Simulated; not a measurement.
# In2GaAs3 (I-4m2): equation of state

How stiff is In2GaAs3 in PBE, and what volume does it want? The cell is scaled to several volumes.

Everything below comes from runs of the program. Logs are shortened: lines on timing, memory, paths and dates and some standing lists are left out, and cuts for length are marked.

## Step 1: Starting point

It takes space group I-4m2 (No. 119, tetragonal). Conventional cell: a = 4.280 Å, b = 4.280 Å, c = 18.120 Å, α = 90.00°, β = 90.00°, γ = 90.00°. Around In (site symmetry 2mm) lie 4 As at 2.66 to 2.67 Å. Around As (site symmetry 2mm) lie 2 Ga at 2.54 Å and 2 In at 2.67 Å. As (site symmetry -4m2) has 4 In at 2.66 Å as nearest neighbours. Around Ga (site symmetry -4m2) lie 4 As at 2.54 Å.

The cell comes from a database or a generator and needn't be the stable form of this composition.

## Step 2: Single point, PBE, 26.01 Å³/atom (volume scaled by 0.94)

The input, input.yaml:

```yaml
crystal:
  lattice:
    - [-2.0964945165, 2.0964945165, 8.8751128385]
    - [2.0964945165, -2.0964945165, 8.8751128385]
    - [2.0964945165, 2.0964945165, -8.8751128385]
  atoms:
    - { symbol: In, position: [0.663244, 0.663244, 0.0] }
    - { symbol: In, position: [0.336756, 0.336756, 0.0] }
    - { symbol: As, position: [0.924525, 0.424525, 0.5] }
    - { symbol: As, position: [0.575475, 0.075475, 0.5] }
    - { symbol: As, position: [0.25, 0.75, 0.5] }
    - { symbol: Ga, position: [0.0, 0.0, 0.0] }
hamiltonian:
  xc: pbe
  pseudopotentials: { kind: paw }
kpoints:
  mp_grid: { grid: [9, 9, 9] }
scf:
  occupations: { method: fermi_dirac, width: 0.05 }
output:
  forces: true
  stress: true
  eigenvalues: true
```

Potentials or basis: built-in PAW.

Started as:

```
$ dft run input.yaml --threads 2 --pin off --max-ram 5120MiB --backend cpu --events-out ev --progress --plain --runs-dir out
```

What it wrote:

```text
Warning: RAYON_NUM_THREADS=2 ignored (pool sized by the plan → 2); use --threads N
basis.fft_grid_basis auto: the FFT boxes are laid along the combinations [[1, 0, 1], [0, 1, 1], [0, 0, 1]] of the cell's own vectors, 4.193, 4.193 and 9.357 Å long. The dense box has 30×30×64 points. Along the cell's own vectors, as sized, it would have 64×64×64, 4.55 times as many. Of the 8 symmetry operations that the crystal satisfies within crystal.symmetry.tolerance (time reversal apart; of a slab, those that keep its plane) the dense box along the cell's own vectors carries 8, and the one as laid loses 6 of those. basis.fft_grid_basis: typed keeps the cell's own vectors: state it where this run's energies or levels are differenced outside the engine with another run's, or held beside a run that keeps those vectors.
Engine: dft, x86_64-unknown-linux-gnu
Pseudopotentials: kind: paw
Pseudopotential: In, paw, valence charge 13, recommended cutoff 420 eV (normal), In.paw
Pseudopotential: As, paw, valence charge 15, recommended cutoff 420 eV (normal), As.paw
Pseudopotential: Ga, paw, valence charge 13, recommended cutoff 420 eV (normal), Ga.paw
Functional definition: PBE
  parameter kappa = 0.804
  parameter beta = 0.06672455060314922
  exchange = pbe_x(kappa = kappa, mu = beta*pi^2/3)
  correlation = pbe_c(beta = beta)
Crystal: 6 atoms, lattice volume = 156.035 Å³
Basis set: ecut = 420 eV, 3009 PW (Γ), FFT grids on a1+a3, a2+a3, a3, exchange–correlation on 60×60×128 points (8 copies of the dense FFT grid, shifted against one another)
Bands: 51, of which v1, the nominal top of the filled ones, is band 42 counted from 1 (41 counted from 0)
Symmetry: 8 space group operations
Space group: I-4m2 (ITA 119), of the structure as read, at distance tolerance 5.4e-5 Å
k-points: 75 of 729 (time reversal used)
Non-local potential: In, projectors of the file, l = 0: 2, l = 1: 2, l = 2: 2, l = 3: 2
Non-local potential: As, projectors of the file, l = 0: 2, l = 1: 2, l = 2: 3, l = 3: 1
Non-local potential: Ga, projectors of the file, l = 0: 2, l = 1: 2, l = 2: 3, l = 3: 1
PAW form: soft (Blöchl's): semilocal exchange-correlation on the pseudo side does not see the compensation charge
PAW one-centre angular grid: In, 590 points (default); XC on 64 Gauss nodes
PAW one-centre angular grid: As, 590 points (default); XC on 64 Gauss nodes
PAW one-centre angular grid: Ga, 590 points (default); XC on 64 Gauss nodes
Initial density: superposition of atomic densities (neutral atoms: chi_scale 0, normalization atom), corrected by the library's trained network
Initial wavefunctions: pseudopotential atomic-orbital guess
Functional: x = pbe(κ = 0.804, μ = 0.2195149727645171), c = pbe(β = 0.06672455060314922)
SCF iter   1: F=—  HF=-29548.597934 eV  |F-HF|=—  |Δ(HF+E_count)|=         —  Δρ=2.09e-3  dr2=1.39e-2  ethr=1.77e-3  ⟨swp⟩=6.7  Hψ=14501  notcnv=0  defer=8
preconditioner: auto → Resta (q_TF=auto, 2.461 Å⁻¹)  ε∞=3.4  [insulator: Δε(μ)=0.454 eV  Ē_g=14.199 eV  σ=0.050 eV  W_gap=0.86  n_scr=42 (ndim 8)  ℏωp=21.8 eV  f_vac=0.097  D(μ)=0.05/eV (n_scr^D=0)  ε∞_Penn≈3.4]
SCF iter   2: F=—  HF=-29548.591172 eV  |F-HF|=—  |Δ(HF+E_count)|=   6.76e-3  Δρ=1.05e-3  dr2=2.72e-3  ethr=1.66e-5  ⟨swp⟩=2.0  Hψ=6504  notcnv=0  defer=69
SCF iter   3: F=—  HF=-29548.590793 eV  |F-HF|=—  |Δ(HF+E_count)|=   3.78e-4  Δρ=4.34e-4  dr2=3.91e-4  ethr=3.23e-6  ⟨swp⟩=2.0  Hψ=5637  notcnv=0  defer=17
automatic band count: iteration 3 solves 50 bands in place of 51: the levels show a gap, and the empty bands left out lie too high to hold charge; the band table lists the bands solved (type scf.n_extra_bands for more)
SCF iter   4: F=—  HF=-29548.590739 eV  |F-HF|=—  |Δ(HF+E_count)|=   5.47e-5  Δρ=1.92e-4  dr2=9.00e-5  ethr=4.66e-7  ⟨swp⟩=2.0  Hψ=5637  notcnv=0  defer=17
SCF iter   5: F=—  HF=-29548.590782 eV  |F-HF|=—  |Δ(HF+E_count)|=   4.31e-5  Δρ=8.50e-5  dr2=1.84e-5  ethr=1.07e-7  ⟨swp⟩=2.0  Hψ=5632  notcnv=0  defer=17
SCF iter   6: F=—  HF=-29548.590805 eV  |F-HF|=—  |Δ(HF+E_count)|=   2.36e-5  Δρ=2.41e-5  dr2=1.26e-6  ethr=2.19e-8  ⟨swp⟩=2.0  Hψ=5637  notcnv=0  defer=17
SCF iter   7: F=—  HF=-29548.590807 eV  |F-HF|=—  |Δ(HF+E_count)|=   1.47e-6  Δρ=1.03e-5  dr2=1.44e-7  ethr=1.50e-9  ⟨swp⟩=2.0  Hψ=6762  notcnv=0  defer=17
SCF iter   8: F=-29548.590807 eV  HF=-29548.590807 eV  |F-HF|=1.02e-9  |Δ(HF+E_count)|=   3.17e-7  Δρ=2.34e-6  dr2=7.65e-9  ethr=1.19e-10  ⟨swp⟩=7.6  Hψ=16352  notcnv=0
SCF 1 converged in 8 iterations: F = -29548.590807 eV  dr2 = 7.65e-9
SCF converged after 8 iterations
Free energy (F): -29548.590807 eV
Harris-Foulkes:  -29548.590807 eV  (|F-HF|=1.02e-9)
Internal energy: -29548.590225 eV  (E = F + TS)
E sigma→0 (E₀):  -29548.590516 eV
Entropy (-TS):   -0.000582 eV (-0.097 meV/atom)
Fermi energy:    8.040303 eV
--- Per-component energies (eV) ---
  E_band       = -938.097278
  E_kinetic    = 913.546907
  E_local      = -10546.288169  (includes V_loc(G=0)·N_el)
  E_nonlocal   = -852.262889
  E_hartree    = 5183.245150
  E_xc         = -737.701268
  E_vxc        = -494.962014  (∫ρ·V_xc dr)
  E_paw        = -15805.970754  (= ΣΔE_a)
  E_vpaw       = -324.614190  (= ΣTr[D̂ρ^β])
  E_aug_tail   = -0.000022  (compensation charges beyond the density's cutoff)
  E_ewald      = -7703.159180
  E_smearing   = -0.000582  (= −TS)
  E_closure    = -0.000000  (closes the sum)
  Σ components = -29548.590807   (vs F -29548.590807, Δ=0.00e0)
--- Forces (eV/Å), atoms counted from 1 ---
  atom   1  In    -0.00000000    -0.00000000    -0.05258307
  atom   2  In    -0.00000000    -0.00000000     0.05258307
  atom   3  As     0.00000000     0.00000000     0.08850608
  atom   4  As     0.00000000     0.00000000    -0.08850608
  atom   5  As     0.00000000     0.00000000    -0.00000000
  atom   6  Ga    -0.00000000    -0.00000000     0.00000000
  max |Σ_I F_I| component: 2.15e-16 eV/Å
--- Stress (GPa, compression-positive) ---
        3.368918      -0.000000       0.000000
       -0.000000       3.368918       0.000000
        0.000000       0.000000       3.751347
  P = ⅓ Tr σ = 3.4964 GPa (34.964 kbar)
--- Band table (eV; the first three rows and the last of 75) ---
  k-point 0: bands = ["-27.1296", "-27.1293", "-27.1290", "-27.1290", "-27.1212", "-27.1212", "-27.1180", "-27.1175", "-27.1150", "-27.1148", "-27.0530", "-27.0530", "-27.0474", "-27.0465", "-27.0387", "-6.9313", "-6.8690", "-6.8690", "-6.8394", "-6.8001", "-6.6159", "-6.5107", "-6.4358", "-6.4358", "-6.3940", "-6.3940", "-6.3526", "-6.3368", "-6.3261", "-6.3161", "-4.2068", "-2.8494", "-2.7213", "2.9695", "3.0463", "5.6503", "5.6503", "6.1357", "6.1357", "7.8306", "7.8683", "7.9470", "7.9470", "9.6156", "9.6243", "10.3355", "10.8554", "11.8070", "11.8070", "11.8165"]
  k-point 1: bands = ["-27.1295", "-27.1292", "-27.1291", "-27.1290", "-27.1213", "-27.1212", "-27.1180", "-27.1175", "-27.1149", "-27.1148", "-27.0530", "-27.0530", "-27.0473", "-27.0464", "-27.0387", "-6.9281", "-6.8768", "-6.8681", "-6.8369", "-6.8018", "-6.6084", "-6.5026", "-6.4546", "-6.4333", "-6.4027", "-6.4001", "-6.3461", "-6.3345", "-6.3283", "-6.3202", "-4.0306", "-2.7387", "-2.6337", "2.7429", "2.8633", "5.3101", "5.3985", "6.0172", "6.0474", "6.2311", "7.4581", "7.5030", "9.5494", "10.3491", "10.4267", "10.9460", "11.2374", "11.2774", "12.4450", "12.5209"]
  k-point 2: bands = ["-27.1295", "-27.1291", "-27.1290", "-27.1288", "-27.1215", "-27.1211", "-27.1180", "-27.1177", "-27.1147", "-27.1146", "-27.0531", "-27.0531", "-27.0470", "-27.0463", "-27.0388", "-6.9227", "-6.8942", "-6.8633", "-6.8325", "-6.8063", "-6.6050", "-6.4881", "-6.4866", "-6.4214", "-6.4118", "-6.4080", "-6.3409", "-6.3374", "-6.3275", "-6.3245", "-3.5360", "-2.4571", "-2.4203", "2.2358", "2.5255", "4.4158", "4.7505", "4.8036", "6.1905", "6.2023", "6.6376", "6.7361", "10.2935", "10.7038", "11.0660", "11.1709", "12.0825", "12.6029", "12.6895", "13.0961"]
  k-point 74: bands = ["-27.1296", "-27.1293", "-27.1291", "-27.1290", "-27.1212", "-27.1212", "-27.1180", "-27.1175", "-27.1150", "-27.1148", "-27.0530", "-27.0530", "-27.0473", "-27.0464", "-27.0387", "-6.9302", "-6.8729", "-6.8688", "-6.8380", "-6.8010", "-6.6013", "-6.5206", "-6.4464", "-6.4361", "-6.3996", "-6.3937", "-6.3499", "-6.3333", "-6.3273", "-6.3182", "-3.8504", "-3.5866", "-2.0199", "1.8389", "4.6900", "4.9262", "5.2061", "5.4930", "6.9339", "6.9975", "7.1793", "7.2342", "9.5010", "9.8828", "10.2771", "10.4190", "11.1958", "11.4185", "12.9192", "12.9398"]
```

Run time: 22 s. Hardware: 2 threads of AMD EPYC 7B13 (Zen 3), shared host; peak memory 0.75 GiB.

Results:

```
Free energy            : -29548.5908 eV
Pressure               : 3.5 GPa
Largest force          : 0.089 eV/Å
Band gap on the k mesh : none (metal or under the smearing width)
```

## Step 3: Single point, PBE, 26.56 Å³/atom (volume scaled by 0.96)

Changes to input.yaml since step 2:

```diff
@@ -2,5 +2,5 @@
   lattice:
-    - [-2.0964945165, 2.0964945165, 8.8751128385]
-    - [2.0964945165, -2.0964945165, 8.8751128385]
-    - [2.0964945165, 2.0964945165, -8.8751128385]
+    - [-2.1112590488, 2.1112590488, 8.9376156924]
+    - [2.1112590488, -2.1112590488, 8.9376156924]
+    - [2.1112590488, 2.1112590488, -8.9376156924]
   atoms:
```

Potentials or basis: built-in PAW.

Started as:

```
$ dft run input.yaml --threads 2 --pin off --max-ram 5120MiB --backend cpu --events-out ev --progress --plain --runs-dir out
```

It took 22 s on 2 threads of AMD EPYC 7B13 (Zen 3), shared host; peak memory 0.76 GiB.

Results (log left out):

| Item | Value |
| --- | --- |
| Free energy | -29548.6489 eV |
| Pressure | 2.1 GPa |
| Largest force | 0.065 eV/Å |
| Band gap on the k mesh | none (metal or under the smearing width) |

## Step 4: Single point, PBE, 27.11 Å³/atom (volume scaled by 0.98)

Changes to input.yaml since step 3:

```diff
@@ -2,5 +2,5 @@
   lattice:
-    - [-2.1112590488, 2.1112590488, 8.9376156924]
-    - [2.1112590488, -2.1112590488, 8.9376156924]
-    - [2.1112590488, 2.1112590488, -8.9376156924]
+    - [-2.1258199162, 2.1258199162, 8.9992563692]
+    - [2.1258199162, -2.1258199162, 8.9992563692]
+    - [2.1258199162, 2.1258199162, -8.9992563692]
   atoms:
```

Started as:

```
$ dft run input.yaml --threads 2 --pin off --max-ram 5120MiB --backend cpu --events-out ev --progress --plain --runs-dir out
```

Wall time 22 s (2 threads of AMD EPYC 7B13 (Zen 3), shared host); peak memory 0.76 GiB.

It converged, with:

```
Free energy            : -29548.6802 eV
Pressure               : 0.9 GPa
Largest force          : 0.047 eV/Å
Band gap on the k mesh : none (metal or under the smearing width)
```

## Step 5: Single point, PBE, 27.67 Å³/atom

Changes to input.yaml since step 4:

```diff
@@ -2,5 +2,5 @@
   lattice:
-    - [-2.1258199162, 2.1258199162, 8.9992563692]
-    - [2.1258199162, -2.1258199162, 8.9992563692]
-    - [2.1258199162, 2.1258199162, -8.9992563692]
+    - [-2.140184, 2.140184, 9.060064]
+    - [2.140184, -2.140184, 9.060064]
+    - [2.140184, 2.140184, -9.060064]
   atoms:
```

Started as:

```
$ dft run input.yaml --threads 2 --pin off --max-ram 5120MiB --backend cpu --events-out ev --progress --plain --runs-dir out
```

Wall time 23 s (2 threads of AMD EPYC 7B13 (Zen 3), shared host); peak memory 0.78 GiB.

Results (log left out):

- Free energy: -29548.6878 eV
- Pressure: -0.2 GPa
- Largest force: 0.045 eV/Å
- Band gap on the k mesh: none (metal or under the smearing width)

## Step 6: Single point, PBE, 28.22 Å³/atom (volume scaled by 1.02)

Changes to input.yaml since step 5:

```diff
@@ -2,5 +2,5 @@
   lattice:
-    - [-2.140184, 2.140184, 9.060064]
-    - [2.140184, -2.140184, 9.060064]
-    - [2.140184, 2.140184, -9.060064]
+    - [-2.154357817, 2.154357817, 9.1200661725]
+    - [2.154357817, -2.154357817, 9.1200661725]
+    - [2.154357817, 2.154357817, -9.1200661725]
   atoms:
```

Potentials or basis: built-in PAW.

Started as:

```
$ dft run input.yaml --threads 2 --pin off --max-ram 5120MiB --backend cpu --events-out ev --progress --plain --runs-dir out
```

Run time: 24 s. Hardware: 2 threads of AMD EPYC 7B13 (Zen 3), shared host; peak memory 0.78 GiB.

It converged, with:

- Free energy: -29548.6741 eV
- Pressure: -1.1 GPa
- Largest force: 0.043 eV/Å
- Band gap on the k mesh: none (metal or under the smearing width)

## Step 7: Single point, PBE, 28.77 Å³/atom (volume scaled by 1.04)

Changes to input.yaml since step 6:

```diff
@@ -2,5 +2,5 @@
   lattice:
-    - [-2.154357817, 2.154357817, 9.1200661725]
-    - [2.154357817, -2.154357817, 9.1200661725]
-    - [2.154357817, 2.154357817, -9.1200661725]
+    - [-2.1683475455, 2.1683475455, 9.1792890408]
+    - [2.1683475455, -2.1683475455, 9.1792890408]
+    - [2.1683475455, 2.1683475455, -9.1792890408]
   atoms:
```

Started as:

```
$ dft run input.yaml --threads 2 --pin off --max-ram 5120MiB --backend cpu --events-out ev --progress --plain --runs-dir out
```

Run time: 23 s. Hardware: 2 threads of AMD EPYC 7B13 (Zen 3), shared host; peak memory 0.8 GiB.

It converged, with:

```yaml
Free_energy: -29548.6417 eV
Pressure: -2.0 GPa
Largest_force: 0.041 eV/Å
Band_gap_on_the_k_mesh: none (metal or under the smearing width)
```

[end of part 1 of 2]
